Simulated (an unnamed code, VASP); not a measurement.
One calculation of MgSe, two programs

The input INCAR:

```
PREC     = Accurate       # precision mode
ENCUT    = 520            # plane-wave cutoff, eV
EDIFF    = 1E-7           # SCF threshold, eV
ISMEAR   = 0              # smearing method
SIGMA    = 0.02           # smearing width, eV
LREAL    = False          # projectors in reciprocal space
LASPH    = True           # aspherical terms in the spheres
NELM     = 100            # most SCF steps
ALGO     = Normal         # electronic algorithm
ISIF     = 2              # what is computed and relaxed
LWAVE    = False          # write WAVECAR
LCHARG   = False          # write CHGCAR
GGA      = PE             # functional
NBANDS   = 16             # bands
```

Contents of KPOINTS:

```
Automatic mesh
0
Gamma
  8 8 6
```

The input POSCAR:

```
MgSe
1.0
    2.5890776396      2.5890776396      0.0000000000
   -2.5890776396      2.5890776396      0.0000000000
    0.0000000000      0.0000000000      5.7296990272
Mg Se
2 2
Direct
    0.0000000000      0.0000000000      0.0000000000
    0.5000000000      0.5000000000      0.5000000000
    0.5000000000      0.5000000000      0.0000000000
    0.0000000000      0.0000000000      0.5000000000
```

Input for the unnamed code:

```yaml
crystal:
  lattice:
    - [2.5890776396, 2.5890776396, 0.0]
    - [-2.5890776396, 2.5890776396, 0.0]
    - [0.0, 0.0, 5.7296990272]
  atoms:
    - { symbol: Mg, position: [0.0, 0.0, 0.0] }
    - { symbol: Mg, position: [0.5, 0.5, 0.5] }
    - { symbol: Se, position: [0.5, 0.5, 0.0] }
    - { symbol: Se, position: [0.0, 0.0, 0.5] }
basis:
  ecutwfc: 420
kpoints:
  mp_grid: { grid: [8, 8, 6] }
  band_path: { path: [VBM, CBM], npoints: 2 }
hamiltonian:
  xc: pbe
scf:
  occupations: { method: gaussian, width: 0.02 }
output:
  forces: true
  stress: true
  eigenvalues: true
checkpoint:
  read: start.run
  write: ck
  compress: false
  write_wavefunctions: false
  write_every: 100000
```

Alike in both runs: task single point; functional PBE; k mesh 8 × 8 × 6; occupations gaussian, width 0.02 eV; no spin polarisation.

|  | VASP | unnamed code |
| --- | --- | --- |
| version | VASP 6.6.1 | unnamed code |
| potentials or method | VASP PAW PBE potentials, release 64 (Mg, Se) | scalar-relativistic, plane waves, PAW |
| plane-wave cutoff (eV) | 520 | 420 |
| valence electrons in the cell | 16 | 52 |

The unnamed code gave:

| Item | Value |
| --- | --- |
| gap on the k mesh at the Fermi level (eV) | 1.59 |
| least direct gap on the mesh (eV) | 2.17 |
| pressure (GPa) | 7.6 |
| largest component of the traceless stress (GPa) | 7.61 |

Task: Estimate VASP's values.

Result: gap on the k mesh at the Fermi level (eV): 1.57; least direct gap on the mesh (eV): 2.14; pressure (GPa): 7.5; largest component of the traceless stress (GPa): 7.62.

The two sets of potentials don't hold the same shells in valence.

A k mesh can miss the band edges. PBE gaps usually lie below the measured ones, often by a third to a half.

Time and hardware:

- unnamed code: 29 s of wall time on 1 thread of an Arm Neoverse N1, started by `dft run input.yaml --threads 1 --pin off --max-ram 1331MiB --backend cpu --events-out ev --progress --plain --runs-dir out`.

Each time is that of a single run on a shared host, so it is rough. A time includes anything else that the run computed. The unnamed code was a development build. These times show the scale of the cost.
